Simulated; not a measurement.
**All-electron card of LiC**

```
Li C
1.0
    -1.82600    2.41560    2.71720
     1.82600   -2.41560    2.71720
     1.82600    2.41560   -2.71720
Li C
2 2
Cartesian
  0.0000 2.4156 1.2825
  1.8260 0.0000 1.4347
  0.0000 0.6131 0.0000
  0.0000 4.2181 0.0000
```

Atom numbers follow the list: Li1, Li2, C3, C4.

The geometry is COD entry 1521871, unchecked; take it as a test cell.

Method: DFT, PBE, all-electron LAPW, scalar-relativistic.

Numerical set-up: a Γ-centred 12×12×12 k mesh, Fermi–Dirac smearing of 0.05 eV, basis error target 1 meV/atom, no spin polarisation.

```yaml
Band_gap: 3.52 eV
Pressure_at_this_cell: 2.67 GPa
Löwdin_charges_with_0.12_e_of_the_cell_spilling_out_of_the_atomic_basis_so_their_sizes_and_signs_hang_on_that_basis: Li1 0.69, C3 -0.63 e
Smallest_direct_gap_on_the_path: 3.89 eV
Volume_per_atom: 11.99 Å³
```

(1) Give the computed value. Largest force.

(2) Give the computed value. Stress xx, yy, zz (compression positive).

Results:

(1) 2.708 eV/Å on C3.

(2) -0.80, 10.02, -1.22 GPa.

Cost: the run behind this (4 atoms in its input) took 2.6 min of wall time on one thread of Arm Neoverse V2, with a peak memory of 1.9 GiB. The host was shared, so the time is rough. The program was a development build.
